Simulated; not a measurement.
Runs of the program on MnPt. The structure is tetragonal, space group P4/mmm (No. 123). Conventional cell: a = 2.830 Å, b = 2.830 Å, c = 3.660 Å, α = 90.00°, β = 90.00°, γ = 90.00°. Around Pt (site symmetry 4/mmm) lie 8 Mn at 2.71 Å and 4 Pt at 2.83 Å. Mn (site symmetry 4/mmm) has 8 Pt at 2.71 Å and 4 Mn at 2.83 Å as nearest neighbours.

```csv
task,level,cell,k mesh,mesh quality,gap on the mesh (eV),pressure (GPa),moment (μB),relaxed volume (Å³/atom)
relaxation of cell and atoms,PBE0,relaxed,5 × 5 × 4,coarse,none,0.0,4.50,(b)
relaxation of cell and atoms,PBEsol+D3(BJ),relaxed,9 × 9 × 7,not flagged,none,0.0,4.25,14.01
relaxation of cell and atoms,PBE+D4,relaxed,9 × 9 × 7,not flagged,-,0.0,4.41,(a)
single point,PBE0,as given,5 × 5 × 4,coarse,none,7.5,4.50,-
relaxation of cell and atoms,PBEsol+D4,relaxed,9 × 9 × 7,not flagged,-,0.0,(c),14.21
```

Alike in all rows: potentials or basis built-in PAW; spin collinear, ferromagnetic start; cutoff (eV) 420; smearing fermi-dirac 0.05 eV.

Task: Fill in the values left out.

Result: (a) 14.73; (b) 15.17; (c) 4.29.

Caveats: some runs use coarse meshes; the plane-wave basis is chosen anew once the cell has moved, so the energies of steps on either side of that aren't comparable (some runs); the PAW data sets come from PBE, with cores solved anew for the run's functional, which leaves a small shift of forces and pressure (some runs); the magnetic or orbital state may not be the lowest (some runs); pairwise dispersion overbinds metals, which lowers pressure and volume (some runs); the thresholds are loose for stress (some runs).

A k mesh can miss the band edges, and the runs leave out spin-orbit coupling on Pt.

A gap of «none» marks a metal or a gap under the smearing width.

Wall times with 2 atoms in the input: PBE+D4 cell relaxation, 6.9 s; PBEsol+D4 cell relaxation, 8.2 s; PBEsol+D3(BJ) cell relaxation, 9.1 s; PBE0 single point, 41 s; PBE0 cell relaxation, 3.2 min. They ran on 2 threads of AMD EPYC 9R45 (Zen 5) or Intel Xeon Platinum 8259CL (Skylake/Cascade Lake). Launch command: `dft run input.yaml --threads 2 --pin off --max-ram 5632MiB --backend cpu --events-out ev --progress --plain --runs-dir out`. Each time covers all that its run computed. The hosts were shared, so the times are rough. The program was a development build.
